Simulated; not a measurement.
## Does Al3InAs4 in P-43m form from AlAs and InAs?

Plane-wave DFT with scalar-relativistic PAW potentials, cutoff 500 eV, Γ-centred meshes chosen by cell and gap, Gaussian smearing with energies taken to zero width. Every cell was relaxed (cell and atoms) in a run of its own, within the symmetry of its start. Functional: r2SCAN.

The ternary relaxed to P-43m, 8 atoms in the computed cell, a = 5.781 Å; sites (symmetry × multiplicity) Al -42.m × 3, In -43m × 1, As .3m × 4.

Total energies hold large constants for each element; a whole number of eV per atom of each element is taken off below, which cancels in a balanced reaction.

```tsv
compound	lowest structure computed	structures tried	V (Å³/atom)	gap on mesh (eV)	E (eV per formula unit, common shift removed)
Al3InAs4	P-43m	1	24.15	1.88	-3.8221
AlAs	F-43m	4	22.88	1.81	-1.2435
InAs	F-43m	4	28.47	0.09	-0.1789
```

Question: Balance the reaction and work out its energy at 0 K.

Answer: The balance is 3 AlAs + InAs → Al3InAs4. ΔE = 0.087 eV per formula unit, 10.9 meV/atom, and the volume changes by -0.5 %. This form of the ternary lies above these binaries, so at 0 K it is at best metastable, by at least this much: a few tens of meV per atom are within reach of entropy at synthesis temperatures (k_BT is 86 meV at 1000 K), though mixing entropy favours a disordered solid solution, not this ordered cell. Against the elements it is bound by 0.55 eV/atom, 51 times the size of this reaction energy: the binaries together are bound more strongly still, and stability is decided by the small difference. A lower form of a binary that wasn't tried would raise the value, and a lower form of the ternary would lower it.

Time and hardware: 6 timed runs behind this took 4.1 to 77 s of wall time each (median 28 s), on 1 to 8 threads of various AMD EPYC, Arm Neoverse and Intel Xeon processors (where recorded). Some hosts were shared, so the times are rough. The program was a development build.
